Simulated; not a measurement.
**Relaxing GeSe**

All numbers below come from DFT PBE, scalar-relativistic, plane waves, PAW.

The start is a database structure of GeSe, space group Fm-3m (No. 225).

Input of the last, converged step (default PAW datasets):

```yaml
crystal:
  lattice:
    - [0.0, 2.8084536552, 2.8084536552]
    - [2.8084536552, 0.0, 2.8084536552]
    - [2.8084536552, 2.8084536552, 0.0]
  atoms:
    - { symbol: Ge, position: [0.0, 0.0, 0.0] }
    - { symbol: Se, position: [0.5, 0.5, 0.5] }
basis:
  ecutwfc: 420
kpoints:
  mp_grid: { grid: [12, 12, 12] }
hamiltonian:
  xc: pbe
scf:
  occupations: { method: gaussian, width: 0.01 }
output:
  forces: true
  stress: true
  eigenvalues: true
relax:
  adjacent_minimum: "off"
  f_tol: 0.01
  max_steps: 80
  cell: { stress_tol: 0.05 }
```

Launched as:

```bash
dft run input.yaml --threads 1 --pin off --max-ram 2560MiB --backend cpu --events-out ev --progress --plain --runs-dir out
```

It took 14 s on 1 thread of Intel(R) Xeon(R) Platinum 8488C (Sapphire Rapids), with other jobs on the host, peak memory 0.42 GiB.

End of the output:

```
SCF converged after 7 iterations
Free energy (F): -9764.490691 eV
Harris-Foulkes:  -9764.490691 eV  (|F-HF|=3.27e-11)
Internal energy: -9764.490691 eV  (E = F + TS)
E sigma→0 (E₀):  -9764.490691 eV
Entropy (-TS):    0.000000 eV ( 0.000 meV/atom)
Fermi energy:    9.370209 eV
--- Per-component energies (eV) ---
  E_band       = -513.845904
  E_kinetic    = 226.801086
  E_local      = -4585.511764  (includes V_loc(G=0)·N_el)
  E_nonlocal   = -182.293362
  E_hartree    = 2136.217623
  E_xc         = -179.315229
  E_vxc        = -161.920916  (∫ρ·V_xc dr)
  E_paw        = -3925.388759  (= ΣΔE_a)
  E_vpaw       = -83.356079  (= ΣTr[D̂ρ^β])
  E_aug_tail   = -0.000262  (compensation charges beyond the density's cutoff)
  E_ewald      = -3255.000023
  E_smearing   =  0.000000  (= −TS)
  E_closure    =  0.000000  (closes the sum)
  Σ components = -9764.490691   (vs F -9764.490691, Δ=0.00e0)
--- Forces (eV/Å), atoms counted from 1 ---
  atom   1  Ge     0.00000000     0.00000000     0.00000000
  atom   2  Se     0.00000000     0.00000000     0.00000000
  max |Σ_I F_I| component: 4.44e-31 eV/Å
--- Stress (GPa, compression-positive) ---
       -0.036781       0.000000       0.000000
        0.000000      -0.036781       0.000000
        0.000000       0.000000      -0.036781
  P = ⅓ Tr σ = -0.0368 GPa (-0.368 kbar)
--- Relaxed structure (3 steps of the walk, 3 accepted, 1 SCFs on fresh bases) ---
  F+E_penalty+E_count = -9764.49069150 eV   max|allowed force component| = 4.355e-31 eV/Å   (the final SCF, on the basis selected at the relaxed cell)
  cell:  # Å, volume = 45.4210 Å³
    - [0.000000, 2.831884, 2.831884]
    - [2.831884, 0.000000, 2.831884]
    - [2.831884, 2.831884, 0.000000]
  atoms:
    - { symbol: Ge, position: [0.000000, 0.000000, 0.000000] }
    - { symbol: Se, position: [0.5, 0.5, 0.5] }
```

Absolute energies hang on the potentials; compare differences alone.

The result has space group Fm-3m (No. 225). Around Ge lie 6 Se at 2.83 Å; Se has 6 Ge at 2.83 Å.

Against the elements it lies at -0.215 eV/atom. The zero of energy is the elements' standard structures at the same level; no fitted shifts are applied.

A structure relaxed within its symmetry needn't be a true minimum.